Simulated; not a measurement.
**Li3H4Rh: field gradients at two levels of theory**

Cell: a computed structure from the Materials Project (it need not be an observed phase), taken as it stands.

Space group Cmcm (No. 63); a = 3.7343, b = 8.8718, c = 8.7666 Å.

| site | Wyckoff | site symmetry | x | y | z |
| --- | --- | --- | --- | --- | --- |
| Li1 | 8f | m.. | 0.5000 | 0.3380 | 0.4296 |
| Li5 | 4c | m2m | 0.5000 | 0.0121 | 0.2500 |
| H7 | 8f | m.. | 0.5000 | 0.5648 | 0.1228 |
| H11 | 8f | m.. | 0.5000 | 0.8330 | 0.3870 |
| Rh | 4c | m2m | 0.5000 | 0.7032 | 0.2500 |

One atom of each set is listed; the run and its k-mesh use a cell of 16 atoms with edges of 4.81, 4.81, 8.77 Å.

First run. All values are calculated (DFT, PBE, plane waves and PAW, scalar-relativistic, 420 eV cutoff, Γ-centred 9×9×4 k-points, Fermi–Dirac smearing 0.05 eV), not measured.

```json
{"site": "Li1", "V_zz (10²¹ V/m²)": "0.15", "η": "0.59"}
{"site": "Li5", "V_zz (10²¹ V/m²)": "-0.17", "η": "1.00"}
{"site": "H7", "V_zz (10²¹ V/m²)": "1.06", "η": "0.19"}
{"site": "H11", "V_zz (10²¹ V/m²)": "0.84", "η": "0.28"}
{"site": "Rh", "V_zz (10²¹ V/m²)": "15.05", "η": "0.06"}
```

Second run. The same atoms and settings, except that the gradients are read without the response of the frozen cores to their surroundings (frozen_core: stored), which the first run includes.

Problem. What does the second run give?

Solution. 

```json
{"site": "Li1", "V_zz": "0.15", "η": "0.59", "change of V_zz": "0.00"}
{"site": "Li5", "V_zz": "-0.17", "η": "1.00", "change of V_zz": "0.00"}
{"site": "H7", "V_zz": "1.06", "η": "0.19", "change of V_zz": "0.00"}
{"site": "H11", "V_zz": "0.84", "η": "0.28", "change of V_zz": "0.00"}
{"site": "Rh", "V_zz": "17.14", "η": "0.04", "change of V_zz": "+2.09"}
```

The largest change of V_zz is on Rh, from 15.05 to 17.14. In per cent, |V_zz| changes by 0 on H, +14 on Rh (all sites that start above 0.5).

Without spin–orbit coupling (the program notes it for Rh) the gradients can shift by some per cent, and by up to a factor of two, as the program warns. With a gap of 0.6 eV on this mesh, small gradients can still move by 0.1 × 10²¹ V/m² or more as the k-mesh gets denser.
For the first run: With these PAW files V_zz is typically within 2 to 3 % of all-electron values, but misses above 10 % occur on Li, Rh.

Cost: of two timed runs behind this (inputs of 16 atoms), the shorter needed 30 s of wall time and the longer 34 s, on one thread of Arm Neoverse V2. Launch command: `dft run input.yaml --threads 1 --pin off --max-ram 2560MiB --backend cpu --events-out ev --progress --plain --runs-dir out`. The hosts were shared, and the program was a development build.
